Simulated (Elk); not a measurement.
Eu: Fourier components of the all-electron density

```
Eu
1.0
     1.99707   -3.47971    0.00000
     1.99707    3.47971    0.00000
     0.00000    0.00000    6.34073
Eu
2
Direct
  0.83687 0.16313 0.75000
  0.16313 0.83687 0.25000
```

Atoms are numbered in the order listed.

The cell is the one relaxed in the Materials Project (mp-21462), not relaxed further here; entries there can be hypothetical.

Semilocal functionals without a Hubbard term describe localised f shells poorly; where the shell is localised, the real material differs.

Runs of this kind can end on a higher state of the open shell or of the magnetic order, so this needn't be the ground state of the method.

No spin–orbit coupling, which matters for the heavy atoms here.

Computed with Elk 11.2.3 with local patches, DFT, PBE, all-electron APW+lo, Dirac cores, scalar-relativistic bands.

The runs use a Γ-centred 10×10×5 k mesh, Fermi–Dirac smearing of 0.0816 eV, R·Kmax = 8 on the mean sphere radius, lmax = 10, spin-polarised from start moments Eu1 up, Eu2 up, ending with a cell moment of 15.43 μB; no run of a second program bears this one out, and levels, gaps and moments can depend on Elk's basis and start.

|F| is in electrons for the cell listed above (2 atoms), for atoms at rest (no thermal factor, no anomalous dispersion); h k l refer to that cell's reciprocal vectors, one member of each set of equal d and |F|.

(1) Which of the first 12 sets of reflections (by falling d) are absent or weaker than 0.005 e?

(2) List the first reflections with d and |F|.

(3) What is F(000)?

Answers

(1) 0 0 1, 0 0 3.

(2) 
```csv
h k l,count,d (Å),sin θ/λ (1/Å),F modulus (e)
0 0 1,2,6.3407,0.079,0.00
1 -1 0,2,3.4797,0.144,51.23
0 1 0,4,3.4642,0.144,57.64
0 0 2,2,3.1704,0.158,109.14
1 -1 -1,4,3.0505,0.164,96.11
0 1 1,8,3.0400,0.164,92.51
1 -1 -2,4,2.3435,0.213,46.86
1 0 -2,8,2.3388,0.214,52.73
0 0 3,2,2.1136,0.237,0.00
2 -1 0,4,2.0060,0.249,96.51
1 1 0,2,1.9971,0.250,96.58
1 -2 -1,8,1.9126,0.261,6.33
```

(3) The number of electrons in the cell, 126.

Timing: the Elk run behind this (2 atoms in its input) needed 6.6 min (wall time) on one thread (processor not recorded).
